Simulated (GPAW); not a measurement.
A run of GPAW 26.7.0 is set up as follows.

The input run.py:

```python
from ase import Atoms
from ase.dft.bandgap import bandgap
from ase.io import write
from ase.units import GPa
from gpaw import GPAW, PW

atoms = Atoms(['Cu', 'Cu', 'Cl', 'Cl'],
              cell=[[3.91, 0.0, 0.0],
                    [-1.955, 3.3861593288, 0.0],
                    [0.0, 0.0, 6.42]],
              scaled_positions=[[0.6666666667, 0.3333333333, 0.5],
                                [0.3333333333, 0.6666666667, 0.0],
                                [0.6666666667, 0.3333333333, 0.885],
                                [0.3333333333, 0.6666666667, 0.385]],
              pbc=True)

calc = GPAW(mode=PW(450),
            xc='PBE',
            kpts={'size': (6, 6, 4), 'gamma': True},
            occupations={'name': 'fermi-dirac', 'width': 0.05},
            nbands=34,
            maxiter=120,
            txt='gpaw.txt')
atoms.calc = calc
energy = atoms.get_potential_energy()
forces = atoms.get_forces()
stress = atoms.get_stress()
calc.write('gs.gpw')
write('result.traj', atoms)
print(f'Energy: {energy:.6f} eV')
print('Forces (eV/A):')
print(forces.round(4))
print('Stress (GPa):', (stress / GPa).round(3))
print('Fermi level:', round(calc.get_fermi_level(), 4), 'eV')
print(f'Gap: {bandgap(calc)[0]:.4f} eV, direct: {bandgap(calc, direct=True)[0]:.4f} eV')
```

Potentials or basis: GPAW PAW data sets (gpaw-data 1.2.1), pw.

Command:

```sh
$ OMP_NUM_THREADS=1 python run.py
```

(1) Estimate the largest force.

(2) Estimate the band gap on the k mesh.

(3) Predict the pressure.

## Answers

(1) 0.058 eV/Å.

(2) 0.44 eV, direct.

(3) -3.6 GPa.

Caveat: with these Cu and Au data sets, volumes or pressures lay over 1.5 % or 2 GPa off other programs in two to four cells of ten; the cutoff is short for stress and forces, so pressures can be off by a GPa or more.

A run of the PBE single point behind this (4 atoms in its input) took 16 s (wall time) on one thread of AMD EPYC 7R43 (Zen 3). The host was shared with other jobs, which can slow a run.
